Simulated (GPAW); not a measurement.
# Sn (I4_1/amd) in GPAW: further runs

One crystal, Sn, is run at these levels: LDA, BLYP, PBE; tasks: equation of state, band structure.

Everything below comes from runs of GPAW 26.7.0. Logs are shortened: lines on timing, memory, paths and dates and some standing lists are left out, and cuts for length are marked. The log counts tension as positive stress, the text compression.

## Step 1: The crystal as given

Symmetry: I4_1/amd, No. 141, tetragonal system. Conventional cell: a = 5.880 Å, b = 5.880 Å, c = 3.199 Å, α = 90.00°, β = 90.00°, γ = 90.00°. Around Sn (site symmetry -4m2) lie 6 Sn at 3.05 to 3.20 Å.

## Step 2: Equation of state, LDA

Input file run.py:

```python
from ase import Atoms
from ase.eos import EquationOfState
from ase.io import Trajectory
from ase.units import GPa
from gpaw import GPAW, PW, setup_paths

setup_paths.insert(0, '.')

atoms = Atoms(['Sn', 'Sn'],
              cell=[[-2.9401404553, 2.9401404553, 1.5993019889],
                    [2.9401404553, -2.9401404553, 1.5993019889],
                    [2.9401404553, 2.9401404553, -1.5993019889]],
              scaled_positions=[[0.0, 0.0, 0.0],
                                [0.75, 0.25, 0.5]],
              pbc=True)

traj = Trajectory('eos.traj', 'w')
volumes, energies = [], []
for x in [0.94, 0.96, 0.98, 1.0, 1.02, 1.04, 1.06]:
    a = atoms.copy()
    a.set_cell(atoms.cell * x**(1 / 3), scale_atoms=True)
    calc = GPAW(mode=PW(600),
                xc='LDA',
                kpts={'size': (7, 7, 7), 'gamma': True},
                occupations={'name': 'fermi-dirac', 'width': 0.05},
                nbands=24,
                convergence={'density': 1e-05, 'energy': 1e-05},
                maxiter=150,
                txt=f'eos-{x:.2f}.txt')
    a.calc = calc
    energies.append(a.get_potential_energy(force_consistent=True))
    volumes.append(a.get_volume())
    p = -a.get_stress()[:3].mean() / GPa
    calc.write(f'eos-{x:.2f}.gpw')
    traj.write(a)
    print(f'{x:.2f} {volumes[-1]:10.4f} A^3 {energies[-1]:14.6f} eV {p:9.3f} GPa', flush=True)

v0, e0, B = EquationOfState(volumes, energies, eos='birchmurnaghan').fit()
print(f'V0 = {v0:.4f} A^3, E0 = {e0:.6f} eV, B0 = {B / GPa:.2f} GPa')
```

Potentials or basis: PAW data sets generated in the run's folder for this functional, pw.

Command:

```bash
$ gpaw-setup -f LDA Sn
$ OMP_NUM_THREADS=1 python run.py
```

Standard output:

```text
__  _  _
 | _ |_)|_||  |
 |__||  | ||/\| - 26.7.0

Input parameters:
  mode=PW(ecut=600.0),
  convergence={'density': 1e-05, 'energy': 1e-05},
  kpts=MonkhorstPack(size=(7, 7, 7), gamma=True),
  maxiter=150,
  nbands=24,
  occupations=Occupations(name='fermi-dirac', width=0.05),
  xc=XC(name='LDA')

Diagonalizing LCAO Hamiltonian
Converting LCAO to pw mode

         Sn

       Sn

Atoms  # Å, Bohr magnetons
|   | symbol |        x |        y |        z |    initial magnetic moments |
|---|--------|----------|----------|----------|-----------------------------|
| 0 |     Sn | 0.000000 | 0.000000 | 0.000000 | ( 0.0000,  0.0000,  0.0000) |
| 1 |     Sn | 0.000000 | 2.880121 | 0.783327 | ( 0.0000,  0.0000,  0.0000) |

Unit cell  # Å
| periodic |         x |         y |         z |  lengths |     angles |
|----------|-----------|-----------|-----------|----------|------------|
|      yes | -2.880121 |  2.880121 |  1.566654 | 4.364011 |  97.404686 |
|      yes |  2.880121 | -2.880121 |  1.566654 | 4.364011 |  97.404686 |
|      yes |  2.880121 |  2.880121 | -1.566654 | 4.364011 | 137.923144 |

Number of symmetries: 8
Symmetry operations  # r_c * U_cc + t_c -> r_c
|   | kind |            matrix            |
|---|------|------------------------------|
| 0 |  σ   |  1, 1, 1,  0, 0,-1,  0,-1, 0 |
| 1 |  E   |  1, 0, 0,  0, 1, 0,  0, 0, 1 |
| 2 |  C2  |  0, 1, 0,  1, 0, 0, -1,-1,-1 |
| 3 |  S4  |  0, 0, 1, -1,-1,-1,  0, 1, 0 |
| 4 |  σ   |  0, 0,-1,  1, 1, 1, -1, 0, 0 |
| 5 |  C2  |  0,-1, 0, -1, 0, 0,  0, 0,-1 |
| 6 |  C2  | -1, 0, 0,  0,-1, 0,  1, 1, 1 |
| 7 |  S4  | -1,-1,-1,  0, 0, 1,  1, 0, 0 |

BZ-sampling:
  Number of BZ points: 343
  Number of IBZ points: 40

  Monkhorst-Pack size: [7, 7, 7]
  Monkhorst-Pack shift: [0, 0, 0]

K-points  # in reciprocal-cell coordinates
|     |                                coordinates |     weight |
|-----|--------------------------------------------|------------|
|   0 | (  0.00000000,   0.00000000,   0.00000000) | 0.00291545 |
|   1 | (  0.14285714,  -0.14285714,   0.00000000) | 0.01166181 |
|   2 | (  0.14285714,  -0.14285714,   0.14285714) | 0.01166181 |
|   3 | (  0.14285714,   0.00000000,   0.00000000) | 0.02332362 |
|   4 | (  0.14285714,   0.14285714,  -0.14285714) | 0.00583090 |
|   5 | (  0.28571429,  -0.28571429,   0.00000000) | 0.01166181 |
|   6 | (  0.28571429,  -0.28571429,   0.14285714) | 0.02332362 |
|   7 | (  0.28571429,  -0.28571429,   0.28571429) | 0.01166181 |
|   8 | (  0.28571429,  -0.14285714,   0.00000000) | 0.04664723 |
|   9 | (  0.28571429,  -0.14285714,   0.14285714) | 0.02332362 |
| ... |                                            |            |
|  39 | (  0.42857143,   0.42857143,   0.42857143) | 0.02332362 |

Plane wave coefficients: 1763
Cutoff: 600.0 eV

Spin-components: 1 (collinear spins)
Bands:           24
Projectors:      12
Spin-degeneracy: 2
Datatype:        complex128

Parallelization:
  kpt:    1
  domain: 1
  band:   1

Density:
  Valence electrons: 28.0
  Components: 1
  Grid points: [25 25 25]
  Charge: 0.0  # |e|

Potential:
  Grid points: [25 25 25]

species:
  Sn:
    name:    Tin
    Z:       50.0
    valence: 14
    core:    36
    charge:  0.0  # [|e|]
    compensation charges:
      type: gauss
      rc: 0.38  # [Å]
      lmax: 2
    cutoffs:
      filter: 2.23  # [Å]
      core: 2.35  # [Å]
    projectors
    | kind |    occ | energy [eV] | rcut [Å] |
    |------|--------|-------------|----------|
    |   5s |  2.000 |     -10.799 |    1.201 |
    |   5p |  2.000 |      -3.869 |    1.270 |
    |   4d | 10.000 |     -25.910 |    1.185 |
    |    s |        |      16.413 |    1.201 |
    |    p |        |      23.342 |    1.270 |
    |    d |        |       1.302 |    1.185 |

    Using partial waves for Sn as LCAO basis

Reference energy: -335731.173622  # eV

eigensolver:
  PPCG
  Converge bands: occupied
  niter=2

density mixing:
  MSR1-Mixer
  Pratt-step length: 0.05
  Maximum mixing coefficient: 0.75
  Old densities: 10
  SVD Regularization: 0.005
  Good broyden scale: 1.0
  Trust region scale: 1.0
  Backstep threshold: 4.0
  History deletion threshold: 6.0
  Fourier metric: weight=20.0, sigma=0.015

occupation numbers:
  Fermi-Dirac:
    width: 0.0500  # eV

poisson solver:
  ecut: 4800.0  # eV

xc functional:
  name: None

convergence criteria:
- Maximum integral of absolute [dens]ity change: 1e-05 electrons / valence electron
- Maximum [total energy] change in last 3 cyles: 1e-05 eV / valence electron
- Maximum integral of absolute [eigenst]ate change: 4e-08 eV^2 / valence electron
maximum number of iterations: 150

SCF iterations
|iter     | |      energy | eigst |  dens |
|---------|-|-------------|-------|-------|
|iter:   1| |   -9.512337 | +0.04 |       |
|iter:   2| |   -9.510443 | -2.53 | -1.66 |
|iter:   3| |   -9.480417 | -2.86 | -1.69 |
|iter:   4| |   -9.480222 | -3.72 | -2.17 |
|iter:   5| |   -9.480378c| -4.74 | -2.78 |
|iter:   6| |   -9.480385c| -6.42 | -3.70 |
|iter:   7| |   -9.480385c| -7.52c| -4.35 |
|iter:   8| |   -9.480385c| -7.83c| -5.09c|

Converged in 8 steps
Energy contributions relative to reference atoms: (reference = -335731.173622)

Energy contributions:
  Kinetic:           8.671913
  Coulomb:          -7.600005
  Zero:              0.011442
  External:          0.000000
  Xc:              -10.559078
  Entropy:          -0.009314
  Spinorbit:         0.000000
  ----------------------------
  Free energy:      -9.485042
  Extrapolated:     -9.480385

dipole moment: (-16.345838, -3.286789, -5.339626)  # |e|*Ang

Fermi level: 7.219
Eigenvalues  # (at kpt = [0.000, 0.000, 0.000])
| band index |      eig [eV] | occ [0-2] |
|------------|---------------|-----------|
|          0 |       -14.313 |     2.000 |
|        ... |               |           |
|          6 |       -13.963 |     2.000 |
|          7 |       -13.963 |     2.000 |
|          8 |       -13.867 |     2.000 |
|          9 |       -13.745 |     2.000 |
|         10 |        -4.203 |     2.000 |
|         11 |         3.639 |     2.000 |
[... 8 lines left out ...]
|         20 |        18.103 |     0.000 |
|         21 |        18.878 |     0.000 |
|        ... |               |           |
|         23 |        18.916 |     0.000 |

No gap
No difference between direct/indirect transitions

Stress tensor  # eV/Ang^3
|        x |        y |         z |
|----------|----------|-----------|
| 0.002045 | 0.000000 |  0.000000 |
| 0.000000 | 0.002045 |  0.000000 |
| 0.000000 | 0.000000 | -0.002662 |

# Writing to eos-0.94.gpw (mode='')
```

Wall time 4.1 min (1 thread of Intel Xeon Platinum 8259CL at 2.50GHz (Skylake/Cascade Lake), shared host); peak memory 0.31 GiB.

Results:

```
Equilibrium volume                        : 25.97 Å³/atom (rough: see the caveat)
Bulk modulus at fixed shape and positions : 60 GPa (rough)
```

Energy against volume, from the lowest point:
```
volume (Å³/atom)  energy (meV/atom)
          25.991               0.00
          26.544               2.29
          27.097               8.47
          27.650              18.09
          28.203              30.78
          28.756              46.18
          29.309              63.98
```

Caveat: the minimum lies near or beyond the end of the volumes run; the cell was scaled at fixed shape and fractional positions, which overstates the stiffness of a crystal with free parameters, most of all of layers and chains.

## Step 3: Band structure, BLYP, spin-orbit coupling, no magnetisation

Input file run.py:

```python
import numpy as np
from ase.dft.bandgap import bandgap
from ase.io import read, write
from ase.units import GPa
from gpaw import GPAW, PW, setup_paths
from gpaw.spinorbit import soc_eigenstates

setup_paths.insert(0, '.')

atoms = read('POSCAR')

calc = GPAW(mode=PW(600),
            xc='BLYP',
            kpts={'size': (7, 7, 7), 'gamma': True},
            occupations={'name': 'fermi-dirac', 'width': 0.05},
            nbands=24,
            convergence={'density': 1e-05, 'energy': 1e-05},
            eigensolver='davidson',
            maxiter=150,
            txt='gpaw.txt')
atoms.calc = calc
energy = atoms.get_potential_energy()
forces = atoms.get_forces()
stress = atoms.get_stress()
calc.write('gs.gpw')
write('result.traj', atoms)
print(f'Energy: {energy:.6f} eV')
print('Forces (eV/A):')
print(forces.round(4))
print('Stress (GPa):', (stress / GPa).round(3))
print('Fermi level:', round(calc.get_fermi_level(), 4), 'eV')
print(f'Gap: {bandgap(calc)[0]:.4f} eV, direct: {bandgap(calc, direct=True)[0]:.4f} eV')

path = atoms.cell.bandpath('GXMGZPNZ1M,XP', npoints=80, eps=1e-4)
bs_calc = calc.fixed_density(kpts=path, symmetry='off', nbands=37,
                             convergence={'bands': 'CBM+6.0', 'eigenstates': 1e-6}, txt='bands.txt')
bs = bs_calc.band_structure()
bs.write('bs.json')
print(f'Gap on the path: {bandgap(bs_calc)[0]:.4f} eV')

soc = soc_eigenstates(bs_calc, theta=0, phi=0)
np.savetxt('soc_bands.dat', soc.eigenvalues(), fmt='%.4f')
mesh = soc_eigenstates('gs.gpw', theta=0, phi=0)
np.savetxt('soc_mesh.dat', mesh.eigenvalues(), fmt='%.4f')
print('Fermi level with spin-orbit coupling:', round(mesh.fermi_level, 4), 'eV')
```

Input file POSCAR:

```
Sn
1.0
   -2.9401404553      2.9401404553      1.5993019889
    2.9401404553     -2.9401404553      1.5993019889
    2.9401404553      2.9401404553     -1.5993019889
Sn
2
Direct
    0.0000000000      0.0000000000      0.0000000000
    0.7500000000      0.2500000000      0.5000000000
```

Potentials or basis: PAW data sets generated in the run's folder for this functional, pw.

Command:

```bash
$ gpaw-setup -f BLYP Sn
$ OMP_NUM_THREADS=1 python run.py
```

Wall time 1.9 min (1 thread of Intel Xeon Platinum 8259CL at 2.50GHz (Skylake/Cascade Lake), shared host); peak memory 0.37 GiB.

It converged, with:

| Property | Result |
| --- | --- |
| Free energy | -6.3908 eV |
| Pressure | 5.3 GPa |
| Band gap along the path | none (metal or under the smearing width) |

Stress tensor (GPa, compression positive):
```
5.01 0.00 0.00
0.00 5.01 0.00
0.00 0.00 5.76
```

Levels at the corners of the path, in eV from the Fermi level:
```tsv
point	band 24	band 25	band 26	band 27	band 28	band 29	band 30	band 31	band 32	band 33
Γ	-3.82	-2.07	-2.07	-1.64	-1.64	3.50	3.50	5.54	5.54	6.40
X	-8.74	0.61	0.61	0.61	0.61	1.68	1.68	1.68	1.68	5.99
M	-7.52	-4.50	-4.50	-4.50	-4.50	5.05	5.05	5.05	5.05	9.04
Γ	-3.82	-2.07	-2.07	-1.64	-1.64	3.50	3.50	5.54	5.54	6.40
Z	-5.57	-2.88	-2.88	-2.70	-2.70	-2.55	-2.55	2.87	2.87	5.56
P	-5.96	-3.32	-3.32	-3.25	-3.25	3.31	3.31	3.49	3.49	3.84
N	-5.28	-2.30	-2.30	-1.66	-1.66	-0.95	-0.95	2.55	2.55	2.88
Z1	-5.57	-2.88	-2.88	-2.70	-2.70	-2.55	-2.55	2.87	2.87	5.56
M	-7.52	-4.50	-4.50	-4.50	-4.50	5.05	5.05	5.05	5.05	9.04
X	-8.74	0.61	0.61	0.61	0.61	1.68	1.68	1.68	1.68	5.99
P	-5.96	-3.32	-3.32	-3.25	-3.25	3.31	3.31	3.49	3.49	3.84
```

Caveat: spin-orbit coupling was added after a scalar SCF, so levels and gaps hold it while energy, forces, pressure and moments don't; this program's spin-orbit splittings come out too wide for heavy elements.

(Part 1 of 2 ends here.)
